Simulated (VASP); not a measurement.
Runs of VASP 6.6.1 on BP. It takes space group F-43m (No. 216, cubic). The conventional cell has a = 4.538 Å, b = 4.538 Å, c = 4.538 Å, α = 90.00°, β = 90.00°, γ = 90.00°. P (site symmetry -43m) has 4 B at 1.97 Å as nearest neighbours. B (site symmetry -43m) is surrounded by 4 P at 1.97 Å. 

```tsv
task	level	potentials or basis	spin	cell	cutoff (eV)	smearing	optimiser	other keys	gap on the mesh (eV)	pressure (GPa)
relaxation of the atoms	PBE	VASP PAW PBE potentials, release 64 (P, B)	off	atoms relaxed from: atoms moved at random, drawn with an rms of 0.05 Å	500	tetrahedron, uncorrected 0.2 eV	-	IBRION = 1; POTIM = 0.2; ISMEAR = -4; SIGMA = 0.2	1.24	0.9
electron localisation function	vdW-DF-cx	VASP PAW PBE potentials, release 64 (P, B_s)	off	as given	700	fermi-dirac 0.02 eV	-	ENCUT = 700	(b)	0.2
single point	r2SCAN+rVV10	VASP PAW PBE potentials, release 64 (P, B)	off	as given	520	gaussian 0.05 eV	-	ALGO = Fast	1.42	-1.3
relaxation of the atoms	r2SCAN+rVV10	VASP PAW PBE potentials, release 64 (P, B)	collinear, ferromagnetic start	atoms relaxed from: cell strained at random at fixed volume	520	gaussian 0.05 eV	-	-	0.81	-1.1
relaxation of cell and atoms	SCAN+MBD-FI	VASP PAW PBE potentials, release 64 (P, B)	off	relaxed	600	tetrahedron	vasp	-	(a)	0.1
```

Alike in all rows: k mesh 10 × 10 × 10.

Fill in the values left out.

(a) 1.52; (b) 1.21.

Caveats: the PAW data sets were made with another functional, which shifts forces and pressure a little (some runs).

A k mesh can miss the band edges.

Time and hardware: 5 timed runs behind this (inputs of 2 atoms) needed 38 s to 14 min of wall time each (median 87 s), on one MPI rank of Intel Xeon Platinum 8488C (Sapphire Rapids). For example: PBE relaxation, 87 s. Launch command of the longest: `mpirun -np 1 vasp_std > vasp.out`. The hosts were shared with other jobs, which can slow a run.
